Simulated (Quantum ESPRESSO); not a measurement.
**ZnSe (Stilleite): Berry-phase polarisation with PBEsol**

ZnSe (Stilleite):

```
Se Zn
1.0
     0.00000    2.83380    2.83380
     2.83380    0.00000    2.83380
     2.83380    2.83380    0.00000
Se Zn
1 1
Direct
  0.76026 0.74670 0.75251
  0.99759 0.99051 0.99775
```

The cell isn't the ideal one: atoms moved at random, drawn with an rms of 0.05 Å.

| Quantity | Value |
| --- | --- |
| Program | Quantum ESPRESSO 7.5 |
| Task | Berry-phase polarisation |
| Functional | PBEsol |
| Potentials or basis | SSSP 1.3 efficiency PBE |
| Cutoff | 748 eV |
| Density cutoff | 5987 eV |
| k mesh | 6 × 6 × 6 |
| Occupations | fermi-dirac, width 0.05 eV |
| Spin | no spin polarisation |
| Mixing beta | 0.5 |
| Most SCF iterations | 120 |
| SCF threshold | 4e-10 Ry |
| k points per string | 12 × 12 × 12 |

```json
{"Pressure": "-0.9 GPa", "Largest force": "0.496 eV/Å", "Band gap on the k mesh": "1.07 eV, direct"}
```

Forces in eV/Å, atoms in the order of the input:
```
Se  -0.224 -0.303 -0.323
Zn   0.224  0.303  0.323
```

Stress tensor (GPa, compression positive):
```
-0.89  1.08  1.01
 1.08 -0.93  0.75
 1.01  0.75 -0.94
```

Levels at points of the mesh, in eV from the valence-band top:
| k point | band 11 | band 12 | band 13 | band 14 | band 15 | band 16 |
| --- | --- | --- | --- | --- | --- | --- |
| (0.00, 0.00, 0.00) | -0.18 | -0.03 | 0.00 | 1.07 | 5.62 | 5.63 |
| (0.00, 0.00, -0.50) | -5.32 | -1.07 | -0.81 | 2.33 | 6.00 | 6.45 |
| (0.00, -0.50, -0.50) | -4.87 | -2.28 | -2.27 | 2.75 | 3.30 | 10.51 |
| (0.50, 0.50, 0.50) | -5.54 | -0.99 | -0.94 | 2.49 | 6.27 | 6.37 |
| (-0.50, 0.00, 0.00) | -5.26 | -1.05 | -0.82 | 2.28 | 5.99 | 6.39 |
| (0.00, -0.50, 0.00) | -5.31 | -1.07 | -0.81 | 2.32 | 5.99 | 6.44 |
| (-0.50, 0.00, -0.50) | -4.86 | -2.30 | -2.26 | 2.74 | 3.31 | 10.51 |
| (-0.50, -0.50, 0.00) | -4.86 | -2.30 | -2.25 | 2.74 | 3.31 | 10.51 |

Berry-phase polarisation along the lattice vectors (C/m²): 0.668, 0.687, 0.691; quanta: 2.822, 2.822, 2.822

Berry phases in units of 2π:
```
direction  ionic  electronic  their sum is defined modulo
       a1  0.513      -0.040                            2
       a2  0.290       0.196                            2
       a3  0.470       0.019                            2
```

Run time: 6.9 min on 1 thread of Arm Neoverse V1, with other jobs on the host, peak memory 0.27 GiB.

Caveat: the potentials were made for another functional, which shifts forces and pressure.
